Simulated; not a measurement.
MnPd:

```
CELL_PARAMETERS angstrom
3.11013 0.00000 0.00000
0.00000 3.11013 0.00000
0.00000 0.00000 3.11013
ATOMIC_POSITIONS crystal
Pd 0.50000 0.50000 0.50000
Mn 0.00000 0.00000 0.00000
```

The cell comes from a database or a generator and needn't be the stable form of this composition.

```yaml
Program: an electronic-structure code
Task: relaxation of cell and atoms
Functional: BLYP
Dispersion: D3(BJ)
Potentials_or_basis: built-in PAW
Cutoff: "420 eV (not typed: the program's choice for these potentials)"
k_mesh: 9 × 9 × 9
Occupations: fermi-dirac, width 0.05 eV
Spin: collinear spin, ferromagnetic start
Starting_moments: "[0.0, 4.0] μB"
```

At the start: volume 15.04 Å³/atom.

Q: Where does the relaxation end?

A: It ends after 5 steps and the volume is 14.68 Å³/atom (-2.4 %); space group Pm-3m (No. 221, to 0.05 Å); moment 4.30 μB per cell.

Step by step:
| step | energy change (eV) | largest force (eV/Å) | volume (Å³) |
| --- | --- | --- | --- |
| 1 | 0.0000 | 0.0000 | 30.08 |
| 2 | -0.0070 | 0.0000 | 29.09 |
| 3 | -0.0081 | 0.0000 | 29.38 |
| 4 | -0.0081 | 0.0000 | 29.36 |
| 5 | -0.0078 | 0.0000 | 29.36 |

Final structure:
```
CELL_PARAMETERS angstrom
3.08505 0.00000 0.00000
0.00000 3.08505 0.00000
0.00000 0.00000 3.08505
ATOMIC_POSITIONS crystal
Pd 0.50000 0.50000 0.50000
Mn 0.00000 0.00000 0.00000
```

Caveat: the plane-wave basis is chosen anew once the cell has moved, so the energies of steps on either side of that aren't comparable; pairwise dispersion overbinds metals, which lowers pressure and volume; the PAW data sets come from PBE, with cores solved anew for the run's functional, which leaves a small shift of forces and pressure.

Timing: the BLYP+D3(BJ) cell relaxation behind this (2 atoms in its input) took 8.1 s of wall time on 2 threads of Arm Neoverse V2, with a peak memory of 0.35 GiB. The command was `dft run input.yaml --threads 2 --pin off --max-ram 5632MiB --backend cpu --events-out ev --progress --plain --runs-dir out`. The host was shared with other jobs. The program was a development build.
